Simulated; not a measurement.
NbIr:

```
Ir Nb
1.0
     2.85035    0.00000    0.00000
     0.00000    2.85035    0.00000
     0.00000    0.00000    3.86100
Ir Nb
1 1
Direct
  0.00000 0.00000 0.00000
  0.50000 0.50000 0.50000
```

| Item | Value |
| --- | --- |
| Program | unnamed code |
| Task | relaxation of cell and atoms |
| Functional | LDA |
| Potentials or basis | all-electron LAPW, scalar-relativistic |
| Basis error allowed | 0.002 eV/atom |
| k mesh | 7 × 7 × 6 |
| Occupations | fermi-dirac, width 0.05 eV |
| Spin | no spin polarisation |

At the start: volume 15.68 Å³/atom.

Question: Where does the relaxation end?

Answer: Over 4 steps the energy falls by 8.0 meV/atom and the volume is 15.31 Å³/atom (-2.4 %); space group P4/mmm (No. 123, to 0.05 Å).

The path:
| step | energy change (eV) | largest force (eV/Å) | volume (Å³) |
| --- | --- | --- | --- |
| 1 | 0.0000 | 0.0000 | 31.37 |
| 2 | -0.0159 | 0.0000 | 30.68 |
| 3 | -0.0160 | 0.0000 | 30.61 |
| 4 | -0.0160 | 0.0000 | 30.61 |

Final structure:
```
Ir Nb
1.0
     2.82561    0.00000    0.00000
     0.00000    2.82561    0.00000
     0.00000    0.00000    3.83429
Ir Nb
1 1
Direct
  0.00000 0.00000 0.00000
  0.50000 0.50000 0.50000
```

Caveat: the k mesh is thin for a metal, which can move the energy by tens of meV per atom.

Time and hardware: the LDA cell relaxation behind this (2 atoms in its input) took 88 s of wall time on one thread of AMD EPYC (Zen 3), with a peak memory of 0.37 GiB. The command was `dft run input.yaml --threads 1 --pin off --max-ram 3072MiB --backend cpu --events-out ev --progress --plain --runs-dir out`. The host was shared, so the time is rough. The program was a development build.
